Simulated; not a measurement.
## Rb: estimating a missing relative

Method: DFT PBE+D3(BJ), scalar-relativistic, plane waves, PAW. Settings: 420 eV cutoff, 12×12×4 k-mesh, Gaussian smearing of 0.10 eV, no spin polarisation.

The relaxed crystal:

```xyz
4
Lattice="4.9562 0.0000 0.0000 -2.4781 4.2922 0.0000 0.0000 0.0000 16.1606" Properties=species:S:1:pos:R:3 pbc="T T T"
Rb    0.0000    0.0000    0.0000
Rb    0.0000    2.8615   12.1204
Rb    0.0000    0.0000    8.0803
Rb    2.4781    1.4307    4.0401
```

The Rb site (4 of 4 atoms in the primitive cell) was filled with other elements, and cell and atoms were relaxed; all kept the space group, which the relaxation cannot lower (axis ratios that it leaves free still change). L is the cube root of the primitive cell's volume, r the tabulated covalent radius (Cordero; sp³ for C, low spin for Mn, Fe and Co). The settings named are the parent's; mesh and smearing follow each cell.

Spin-orbit coupling is left out, which matters for the bands and energies of heavy elements.

```tsv
element	r (Å)	V (Å³/atom)	L (Å)	gap (eV)	ΔH_f (eV/atom)
Li	1.28	18.26	4.180	metal	-0.002
Na	1.66	34.14	5.149	metal	-0.002
Rb	2.20	85.95	7.005	metal	-0.002
Cs	2.44	107.56	7.549	metal	-0.003
```

Energies of formation count from the elements' standard states in the same functional (gases as molecules, bromine and mercury as crystals, carbon as graphite, phosphorus as black phosphorus), at zero temperature and without zero-point motion.

Problem. Estimate the volume per atom with K (r = 2.03 Å) from a straight line of L against r. How good is the estimate?

Solution. Least squares gives L = 0.287 + 2.999 r (Å), with an rms miss of 0.092 Å, so L = 6.376 Å and V = L³/4 = 64.80 Å³/atom. The calculation gives 68.86 Å³/atom: the estimate is off by -5.9 % (0.131 Å in L), more than the line's rms miss. One radius scale is a crude guide here: covalent radii are averages over molecular and coordination compounds and ignore charge transfer, moments and the kind of bonding, which can differ among these elements. K shares its group with Li, Na, Rb, Cs, so it has as many valence electrons, though the shells beneath differ.

Problem. And its gap and formation energy?

Solution. K is a metal, with ΔH_f = -0.002 eV/atom, the highest of this series. That is zero within the method's error.

Time and hardware: 7 of the runs behind this (PBE+D3(BJ) cell relaxation) took 8.7 to 61 s of wall time each (median 20 s), on one thread of Arm Neoverse V2 or Intel Xeon at 2.3 GHz. Launch command of the longest: `dft run input.yaml --threads 1 --pin off --max-ram 2560MiB --backend cpu --events-out ev --progress --plain --runs-dir out`. The hosts were shared, and the program was a development build.
